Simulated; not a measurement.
A run of the program is set up as follows.

input.yaml

```yaml
crystal:
  lattice:
    - [3.0, 0.0, 0.0]
    - [0.0, 3.0, 0.0]
    - [0.0, 0.0, 3.38]
  atoms:
    - { symbol: Ru, position: [0.5, 0.5, 0.5] }
    - { symbol: Nb, position: [0.0, 0.0, 0.0] }
hamiltonian:
  xc: lda
  pseudopotentials: { kind: paw }
kpoints:
  mp_grid: { grid: [9, 9, 8] }
scf:
  occupations: { method: fermi_dirac, width: 0.05 }
output:
  forces: true
  stress: true
  eigenvalues: true
  write_density: true
  write_potential: true
  elf: true
  volumetric_format: npy
relax:
  f_tol: 0.01
  max_steps: 40
  cell: { stress_tol: 0.05, p_target: 5.0 }
```

Potentials or basis: built-in PAW.

Command:

```bash
$ dft run input.yaml --threads 2 --pin off --max-ram 5632MiB --backend cpu --events-out ev --progress --plain --runs-dir out
```

(1) Predict the space group after relaxing (to 0.05 Å).

(2) Estimate the relaxed cell.

Results:

(1) P4/mmm (No. 123).

(2) a = 2.997 Å, b = 2.997 Å, c = 3.321 Å, α = 90.00°, β = 90.00°, γ = 90.00°.

Run time: the LDA cell relaxation behind this (2 atoms in its input) needed 7.9 s on 2 threads of Arm Neoverse V2, with a peak memory of 0.34 GiB. The host was shared, and the program was a development build.
